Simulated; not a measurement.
# ZrO2 (Pnma): zone-centre phonons and dielectric response

Perturbation theory with PBEsol in a plane-wave code on the PBEsol cell, ground state and force constants on a 4×4×4 mesh. Calculated for a static, non-magnetic cell.

It is orthorhombic, Pnma (No. 62); conventional cell a = 5.795 Å, b = 5.359 Å, c = 4.965 Å, 12.85 Å³ an atom. Zr is surrounded by 6 O at 2.08–2.11 Å; O is surrounded by 3 Zr at 2.08–2.11 Å.

```
Zr O
1.0
     5.79518    0.00000    0.00000
     0.00000    5.35926    0.00000
     0.00000    0.00000    4.96498
Zr O
4 8
Direct
  0.85665 0.25000 0.41744
  0.64335 0.75000 0.91744
  0.35665 0.25000 0.08256
  0.14335 0.75000 0.58256
  0.61695 0.01295 0.22336
  0.88305 0.98705 0.72336
  0.61695 0.48705 0.22336
  0.88305 0.51295 0.72336
  0.11695 0.01295 0.27664
  0.38305 0.98705 0.77664
  0.11695 0.48705 0.27664
  0.38305 0.51295 0.77664
```

Optical modes without the longitudinal term:

| ω (cm⁻¹) | degeneracy | IR intensity, summed over the level ((D/Å)²/amu) |
| --- | --- | --- |
| 130 | 1 | 0.00 |
| 156 | 1 | 0.00 |
| 162 | 1 | 0.00 |
| 200 | 1 | 0.00 |
| 201 | 1 | 0.00 |
| 206 | 1 | 0.00 |
| 206 | 1 | 2.14 |
| 209 | 1 | 0.00 |
| 237 | 1 | 0.04 |
| 249 | 1 | 0.00 |
| 261 | 1 | 8.40 |
| 297 | 1 | 0.00 |
| 313 | 1 | 0.00 |
| 345 | 1 | 0.00 |
| 348 | 1 | 110.59 |
| 363 | 1 | 24.28 |
| 367 | 1 | 0.00 |
| 395 | 1 | 42.95 |
| 429 | 1 | 0.00 |
| 430 | 1 | 0.00 |
| 441 | 1 | 0.00 |
| 441 | 1 | 42.69 |
| 479 | 1 | 46.13 |
| 484 | 1 | 0.00 |
| 499 | 1 | 0.00 |
| 538 | 1 | 0.00 |
| 546 | 1 | 0.00 |
| 553 | 1 | 51.30 |
| 567 | 1 | 0.00 |
| 594 | 1 | 0.00 |
| 640 | 1 | 1.26 |
| 722 | 1 | 0.48 |
| 737 | 1 | 0.00 |

All optical modes at Γ are real, from 130 to 737 cm⁻¹ without the longitudinal term; this says nothing of other wave vectors. The long-range field leaves the highest mode where it is. Of the real levels 11 are infrared active, the strongest at 348 cm⁻¹.

The clamped-ion dielectric constant comes out as 4.55, 5.44 and 4.29 along x, y and z. With the ions relaxed, ε⁰ is 11.2, 21.8 and 10.9 along x, y and z. Born charges, averaged over directions: Zr +5.01, O -2.50 e. The program notes that the ground state's band table doesn't vouch for all the bands that the response reads.

For comparison, on the r2SCAN cell the mean ε∞ is 4.39 with r2SCAN (ground state on 4×4×4; least gap 4.08 eV in its run on 4×6×6 and the special points).

Spin-orbit coupling is left out.

Time and hardware: 7 timed runs behind this took 8.7 to 73 s of wall time each (median 23 s), on one NVIDIA H100 GPU, with 2 threads of AMD EPYC 7R13 (Zen 3). Of these: r2SCAN single point (12 atoms), 8.7 s; PBE band structure (12 atoms), 11 s; PBEsol relaxation (12 atoms), 21 s; r2SCAN relaxation (12 atoms), 23 s; PBE relaxation (12 atoms), 25 s; PBEsol phonon run, 68 s. This isn't a like-for-like benchmark. The hosts were shared with other jobs. The program was a development build.
